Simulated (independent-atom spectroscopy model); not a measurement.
Li₂CuW₂O₈: microprobe k-ratios

Material: Li₂CuW₂O₈, density 6.884 g/cm³ (from a cell in the Crystallography Open Database). k-ratios are calculated against notional pure-element standards by Monte Carlo with 8000 tracks; absorption is included, secondary fluorescence is not, and H to Be give no line. Absorption of lines under 1 keV comes from tables that are poor there, so their k-ratios are uncertain by tens of per cent; lines near an edge of the matrix are ill-defined too.

Beam 25 keV at normal incidence, take-off angle 52.5°.

| line | mass share (%) | k-ratio | k / mass fraction | escaping fraction | mean depth (nm) |
| --- | --- | --- | --- | --- | --- |
| Cu Kα | 11.1 | 0.111 | 1.00 | 0.95 | 480 |
| W Lα | 64.2 | 0.561 | 0.87 | 0.96 | 460 |
| O Kα | 22.3 | 0.0817 | 0.37 | 0.14 | 640 |

Run: 0.85 s of CPU time on 1 thread of Intel(R) Xeon(R) Processor @ 2.60GHz (shared host), peak memory 0.87 GiB. The time includes the standards where they had not yet been cached.
